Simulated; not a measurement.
## Guessed and relaxed cells of Te3Pt2

The guess for Te3Pt2 was made by a generator: random cell by space group and Wyckoff sites (Cmmm, No. 65). Lengths were set from tabulated atomic sizes, so they are only a guess.

start.cif

```cif
data_structure
_symmetry_space_group_name_H-M 'Cmmm'
_symmetry_Int_Tables_number 65
_cell_length_a 7.4796
_cell_length_b 9.6574
_cell_length_c 4.1205
_cell_angle_alpha 90.000
_cell_angle_beta 90.000
_cell_angle_gamma 90.000
_cell_volume 297.64
loop_
_atom_site_label
_atom_site_type_symbol
_atom_site_symmetry_multiplicity
_atom_site_Wyckoff_symbol
_atom_site_fract_x
_atom_site_fract_y
_atom_site_fract_z
_atom_site_occupancy
Te1 Te 4 i 0.50000 0.67034 0.00000 1
Te2 Te 2 b 0.50000 0.00000 0.00000 1
Pt1 Pt 4 e 0.25000 0.25000 0.00000 1
```

The calculation used DFT PBE, scalar-relativistic, plane waves, PAW. Cutoff 420 eV, Gaussian smearing, Γ-centred meshes. Cell and atoms relax first on a coarse mesh and then on a finer one. In between, the cell is made exact in the group found at 0.06 Å. In metals the finer mesh still leaves noise of several meV/atom or more. The steps can't lower the symmetry of their start. No spin polarisation.

end.cif

```cif
data_structure
_symmetry_space_group_name_H-M 'Cmmm'
_symmetry_Int_Tables_number 65
_cell_length_a 9.1701
_cell_length_b 10.2010
_cell_length_c 2.9978
_cell_angle_alpha 90.000
_cell_angle_beta 90.000
_cell_angle_gamma 90.000
_cell_volume 280.42
loop_
_atom_site_label
_atom_site_type_symbol
_atom_site_symmetry_multiplicity
_atom_site_Wyckoff_symbol
_atom_site_fract_x
_atom_site_fract_y
_atom_site_fract_z
_atom_site_occupancy
Te1 Te 4 i 0.50000 0.64600 0.00000 1
Te2 Te 2 b 0.50000 0.00000 0.00000 1
Pt1 Pt 4 e 0.25000 0.25000 0.00000 1
```

The symmetry stays Cmmm (No. 65). The volume per atom shrinks by 5.8 %, from 29.8 to 28.0 Å³. The shortest distance goes from 2.02 Å (Te–Pt) to 2.53 Å (Te–Pt). The energy falls by about 2.8 eV/atom (the start's value is from the coarse mesh).

```
Volume per atom                           : 28.04 Å³
Density                                   : 9.15 g/cm³
Formation energy                          : +0.24 eV/atom
Gap on the 6×6×14 mesh of the 5-atom cell : 0 eV (a metal)
```

The zero of energy is the elements' standard structures at the same level; no fitted shifts are applied. A positive value: parting into the elements would lower its energy.

The last run used Gaussian smearing of 0.10 eV. These runs have no spin–orbit coupling, which can matter for Pt and Te. The reference form of Te is held partly by dispersion forces, which this level lacks. Symmetry constrained the relaxation, so the result can be a saddle point. In all, the 4 runs took 25 min on 1 thread of Intel(R) Xeon(R) Processor @ 2.50GHz (Skylake/Cascade Lake) (shared host). Another cell of Te3Pt2 relaxed alike, in R-3m (a cell as deposited in COD), lies 0.61 eV/atom lower, so this cell isn't the stable form at this level.
